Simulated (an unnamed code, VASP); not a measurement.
One calculation of Pd, two programs

File INCAR:

```
PREC = Accurate
ENCUT = 600
EDIFF = 1E-6
ISMEAR = 0
SIGMA = 0.1
LREAL = False
LASPH = True
NELM = 60
ALGO = Fast
ISIF = 3
LWAVE = False
LCHARG = False
GGA = CA
IBRION = 2
NSW = 100
EDIFFG = -0.002
```

The input KPOINTS:

```
Automatic mesh
0
Gamma
  16 16 16
```

Contents of POSCAR:

```
Pd
1.0
    0.0000000000      1.9225837213      1.9225837213
    1.9225837213      0.0000000000      1.9225837213
    1.9225837213      1.9225837213      0.0000000000
Pd
1
Direct
    0.0000000000      0.0000000000      0.0000000000
```

Input for the unnamed code:

```yaml
crystal:
  lattice:
    - [0.0, 1.9225837213, 1.9225837213]
    - [1.9225837213, 0.0, 1.9225837213]
    - [1.9225837213, 1.9225837213, 0.0]
  atoms:
    - { symbol: Pd, position: [0.0, 0.0, 0.0] }
basis:
  ecutwfc: 420
kpoints:
  mp_grid: { grid: [16, 16, 16] }
hamiltonian:
  xc: lda
  pseudopotentials: { kind: paw, paw: { folder: soft_1 } }
scf:
  occupations: { method: gaussian, width: 0.1 }
output:
  forces: true
  stress: true
  eigenvalues: true
  write_density: true
  write_potential: true
  elf: true
  volumetric_format: npy
relax:
  adjacent_minimum: "off"
  f_tol: 0.002
  max_steps: 80
  cell: { stress_tol: 0.02 }
```

Alike in both runs: task relaxation of cell and atoms; functional LDA; k mesh 16 × 16 × 16; occupations gaussian, width 0.1 eV; no spin polarisation.

```csv
,VASP,unnamed code
version,VASP 6.6.1,unnamed code
potentials or method,"VASP PAW LDA potentials, release 64 (Pd)","scalar-relativistic, plane waves, PAW"
plane-wave cutoff (eV),600,420
valence electrons in the cell,10,18
```

```csv
,VASP,unnamed code,unnamed code less VASP
"gap on the k mesh at the Fermi level, each at its own relaxed structure (eV)",none,none,-
relaxed volume (Å³/atom),14.17,14.16,-0.018
relaxed cell length with the largest relative difference (Å),2.716,2.715,-0.0012
```

A gap of «none» marks a metal or a gap that the smearing closes. The two sets of potentials don't hold the same shells in valence. The unnamed code warned: «pseudo_functional_mismatch».

Time and hardware:

- unnamed code: 2 s of wall time on 4 threads of an Arm Neoverse V2, started by `dft run input.yaml --threads 4 --pin off --max-ram 10240MiB --backend cpu --events-out ev --progress --plain --runs-dir out`.

Each run was timed once on a shared host, so it is rough. The unnamed code's time covers its whole relaxation, of 4 steps. The unnamed code was a development build.
